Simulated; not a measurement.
# GaIr: stationary points along a deformation path

Level of theory: DFT PBE, scalar-relativistic, plane waves, PAW. Cutoff 420 eV, Γ-centred 18×18×18 k-points, Gaussian smearing of 0.15 eV. Spin–orbit coupling is left out, which can shift energies with elements as heavy as these. No spin polarisation. Energies are free energies at this smearing, counted from the undisturbed cell; pressure is positive in compression.

Reference structure (as given, not relaxed at this level; it stands at 12.9 GPa, and it needn't be the usual structure):

```xyz
2
Lattice="3.0040 0.0000 0.0000 0.0000 3.0040 0.0000 0.0000 0.0000 3.0040" Properties=species:S:1:pos:R:3 pbc="T T T"
Ga    0.0000    0.0000    0.0000
Ir    1.5020    1.5020    1.5020
```

At fixed volume and fractional coordinates, lengths along (0.577, 0.577, 0.577) are scaled against those across it; ρ is that ratio over its starting value. V = 13.554 Å³/atom. Δσ is the stress along the axis less the mean stress across it (compression positive).

| ρ | ΔE (meV/atom) | Δσ (GPa) | space group |
| --- | --- | --- | --- |
| 0.500 | 12339.4 | 1018.33 | R-3m |
| 0.710 | 1574.8 | 223.07 | R-3m |
| 1.000 | 0.0 | 0.00 | Pm-3m |
| 1.410 | 382.0 | -32.71 | R-3m |
| 2.000 | 855.3 | 0.00 | Fm-3m |

How does the stress give the slope of the energy, and where is the energy stationary?

Along the path d ln(length) is 2/3 d ln ρ on the axis and −1/3 d ln ρ across it, so dE/d ln ρ = −(2/3) V Δσ: the energy falls with ρ where Δσ is positive. Δσ vanishes or changes sign at ρ = 1.000 (Pm-3m), a minimum at 0.0 meV/atom; at ρ = 2.000 (Fm-3m, an end of the scan), at 855.3 meV/atom. Pairs of stationary points between two samples would go unseen, and could change a minimum read from distant neighbours into a maximum. At ρ = 1.000, 2.000 the cell is cubic, where symmetry alone makes the stress isotropic and the slope zero.

In a metal these slopes depend on the k mesh and the smearing.

Time and hardware: 5 of the runs behind this (PBE single point; inputs of 2 atoms) needed 6 to 21 s of wall time each (median 17 s), on one thread (processor not recorded). Launch command: `dft run input.yaml --threads 1 --pin off --max-ram 1228MiB --backend cpu --events-out ev --progress --plain --runs-dir out`. The program was a development build.
